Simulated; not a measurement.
Input for the program (plane-wave DFT, PAW):

```yaml
crystal:
  lattice:
    - [2.960612479, 0.0, 0.0]
    - [-1.4803062395, 2.5639656176, 0.0]
    - [0.0, 0.0, 17.8751977417]
  atoms:
    - { symbol: Ti, position: [0.0, 0.0, 0.0] }
    - { symbol: Ti, position: [0.0, 0.0, 0.5] }
    - { symbol: Ti, position: [0.3333333333, 0.6666666667, 0.1290733219] }
    - { symbol: Ti, position: [0.6666666667, 0.3333333333, 0.6290733219] }
    - { symbol: Ti, position: [0.3333333333, 0.6666666667, 0.3709266781] }
    - { symbol: Ti, position: [0.6666666667, 0.3333333333, 0.8709266781] }
    - { symbol: Al, position: [0.0, 0.0, 0.25] }
    - { symbol: Al, position: [0.0, 0.0, 0.75] }
    - { symbol: C, position: [0.3333333333, 0.6666666667, 0.5698662745] }
    - { symbol: C, position: [0.6666666667, 0.3333333333, 0.0698662745] }
    - { symbol: C, position: [0.3333333333, 0.6666666667, 0.9301337255] }
    - { symbol: C, position: [0.6666666667, 0.3333333333, 0.4301337255] }
basis:
  ecutwfc: 420
kpoints:
  mp_grid: { grid: [12, 12, 2] }
hamiltonian:
  xc: pbesol
scf:
  occupations: { method: gaussian, width: 0.1 }
output:
  forces: true
  stress: true
  eigenvalues: true
relax:
  adjacent_minimum: "off"
  f_tol: 0.01
  max_steps: 30
  cell: { stress_tol: 0.1, fix: [volume] }
```

Command:
```bash
dft run input.yaml --threads 4 --pin off --max-ram 10240MiB --backend cpu --events-out ev --progress --plain --runs-dir out
```

Level of theory: DFT PBEsol, scalar-relativistic, plane waves, PAW.

Abridged output (final results; tables in files aren't shown):

```
SCF 6 converged in 7 iterations: F = -16888.552533 eV  dr2 = 1.08e-13
SCF converged after 7 iterations
Free energy (F): -16888.552533 eV
Harris-Foulkes:  -16888.552533 eV  (|F-HF|=3.64e-12)
Internal energy: -16888.530022 eV  (E = F + TS)
E sigma→0 (E₀):  -16888.541278 eV
Entropy (-TS):   -0.022511 eV (-1.876 meV/atom)
Fermi energy:    13.902935 eV
--- Per-component energies (eV) ---
  E_band       = -713.471188
  E_kinetic    = 2075.718181
  E_local      = -8036.304441  (includes V_loc(G=0)·N_el)
  E_nonlocal   = 176.107531
  E_hartree    = 3588.472306
  E_xc         = -869.572215
  E_vxc        = -1050.882208  (∫ρ·V_xc dr)
  E_paw        = -7424.523138  (= ΣΔE_a)
  E_vpaw       = -1055.055574  (= ΣTr[D̂ρ^β])
  E_aug_tail   = 0.000694  (compensation charges beyond the density's cutoff)
  E_ewald      = -6399.387926
  E_core_change = 0.958986  (= ΣΔE_core)
  E_smearing   = -0.022511  (= −TS)
--- Forces (eV/Å), atoms counted from 1 ---
  atom   1  Ti     0.00000000     0.00000000     0.00000000
  atom   2  Ti     0.00000000     0.00000000     0.00000000
  atom   3  Ti     0.00000000     0.00000000    -0.00019992
  atom   4  Ti     0.00000000     0.00000000    -0.00019992
  atom   5  Ti     0.00000000     0.00000000     0.00019992
  atom   6  Ti     0.00000000     0.00000000     0.00019992
  atom   7  Al     0.00000000     0.00000000     0.00000000
  atom   8  Al     0.00000000     0.00000000     0.00000000
  atom   9  C      0.00000000     0.00000000     0.00035159
  atom  10  C      0.00000000     0.00000000     0.00035159
  atom  11  C      0.00000000     0.00000000    -0.00035159
  atom  12  C      0.00000000     0.00000000    -0.00035159
--- Stress (GPa, compression-positive) ---
       19.334916       0.000000       0.000000
        0.000000      19.334916       0.000000
        0.000000       0.000000      19.331422
  P = ⅓ Tr σ = 19.3338 GPa (193.338 kbar)
--- Band table (eV; the first three rows and the last of 38) ---
  k-point 0: bands = ["-42.0396", "-42.0395", "-41.9610", "-41.9608", "-41.9203", "-41.9202", "-18.8149", "-18.8122", "-18.4928", "-18.4867", "-18.1846", "-18.1812", "-18.1746", "-18.1746", "-18.1745", "-18.1745", "-18.1091", "-18.1091", "-18.1090", "-18.1090", "-18.0923", "-18.0923", "-18.0922", "-18.0922", "1.8875", "1.9327", "3.4467", "3.6039", "5.8616", "6.2302", "8.0258", "8.6329", "10.4169", "11.1316", "11.1316", "11.1335", "11.1335", "11.2469", "12.3517", "12.5119", "12.5119", "12.5176", "12.5176", "13.0392", "14.4955", "14.6929", "14.8041", "14.8041", "14.8186", "14.8186", "15.9540", "15.9540", "15.9855", "15.9855", "16.0292", "16.0292", "16.0999", "16.0999", "17.0863"]
  k-point 1: bands = ["-42.0396", "-42.0396", "-41.9609", "-41.9609", "-41.9203", "-41.9203", "-18.8136", "-18.8136", "-18.4897", "-18.4897", "-18.1829", "-18.1829", "-18.1745", "-18.1745", "-18.1745", "-18.1745", "-18.1090", "-18.1090", "-18.1090", "-18.1090", "-18.0922", "-18.0922", "-18.0922", "-18.0922", "1.9095", "1.9095", "3.5234", "3.5234", "6.0348", "6.0348", "8.3185", "8.3185", "10.8053", "10.8053", "11.1326", "11.1326", "11.1326", "11.1326", "12.5148", "12.5148", "12.5148", "12.5148", "12.7365", "12.7365", "14.6044", "14.6044", "14.8113", "14.8113", "14.8113", "14.8113", "15.9668", "15.9668", "15.9668", "15.9668", "16.0670", "16.0670", "16.0670", "16.0670", "17.1156"]
  k-point 2: bands = ["-42.0329", "-42.0328", "-41.9559", "-41.9558", "-41.9168", "-41.9167", "-18.8015", "-18.7989", "-18.4944", "-18.4887", "-18.2124", "-18.2115", "-18.1950", "-18.1926", "-18.1874", "-18.1874", "-18.1339", "-18.1335", "-18.1218", "-18.1216", "-18.1172", "-18.1170", "-18.0957", "-18.0956", "2.0248", "2.0668", "3.5237", "3.6608", "6.0041", "6.3182", "8.2021", "8.7716", "10.2311", "10.8543", "11.1856", "11.1875", "11.2572", "11.4548", "11.8995", "12.1977", "12.4815", "12.4869", "12.6540", "13.0388", "14.4594", "14.5717", "14.5991", "14.8019", "14.9123", "14.9311", "15.4862", "15.6512", "15.7683", "15.8218", "16.1021", "16.2238", "16.2495", "16.2898", "17.0425"]
  k-point 37: bands = ["-41.9118", "-41.9118", "-41.8753", "-41.8753", "-41.8753", "-41.8753", "-18.6469", "-18.6469", "-18.6464", "-18.6464", "-18.6120", "-18.6120", "-18.4716", "-18.4716", "-18.4712", "-18.4712", "-18.4520", "-18.4520", "-18.2957", "-18.2957", "-18.2934", "-18.2934", "-18.2299", "-18.2299", "4.4035", "4.4035", "4.4036", "4.4036", "9.3613", "9.3613", "10.0435", "10.0435", "10.1397", "10.1397", "10.5832", "10.5832", "11.0409", "11.0409", "11.2516", "11.2516", "11.6762", "11.6762", "12.3227", "12.3227", "12.6986", "12.6986", "13.1352", "13.1352", "14.2695", "14.2695", "16.3150", "16.3150", "16.3531", "16.3531", "16.7653", "16.7653", "17.0605", "17.0605", "17.2274"]
--- Relaxed structure (5 steps of the walk, 5 accepted, 1 SCFs on fresh bases) ---
  F+E_penalty+E_count = -16888.55253291 eV   max|allowed force component| = 3.516e-4 eV/Å   (the final SCF, on the basis selected at the relaxed cell)
  cell:  # Å, volume = 135.6890 Å³
    - [2.96252188, 0.0, 0.0]
    - [-1.48126094, 2.56561921, 0.0]
    - [0.0, 0.0, 17.85216331]
  atoms:
    - { symbol: Ti, position: [0.0, 0.0, 0.0] }
    - { symbol: Ti, position: [0.0, 0.0, 0.5] }
    - { symbol: Ti, position: [0.33333333, 0.66666666, 0.13014449] }
    - { symbol: Ti, position: [0.66666666, 0.33333333, 0.63014449] }
    - { symbol: Ti, position: [0.33333333, 0.66666666, 0.36985550] }
    - { symbol: Ti, position: [0.66666666, 0.33333333, 0.86985550] }
    - { symbol: Al, position: [0.0, 0.0, 0.25] }
    - { symbol: Al, position: [0.0, 0.0, 0.75000000] }
    - { symbol: C, position: [0.33333333, 0.66666666, 0.57020196] }
    - { symbol: C, position: [0.66666666, 0.33333333, 0.07020196] }
    - { symbol: C, position: [0.33333333, 0.66666666, 0.92979803] }
    - { symbol: C, position: [0.66666666, 0.33333333, 0.42979803] }
```

The relaxation met its thresholds.

It took 17 s on 4 threads of Intel(R) Xeon(R) 6975P-C (Granite Rapids), with other jobs on the host, peak memory 0.74 GiB.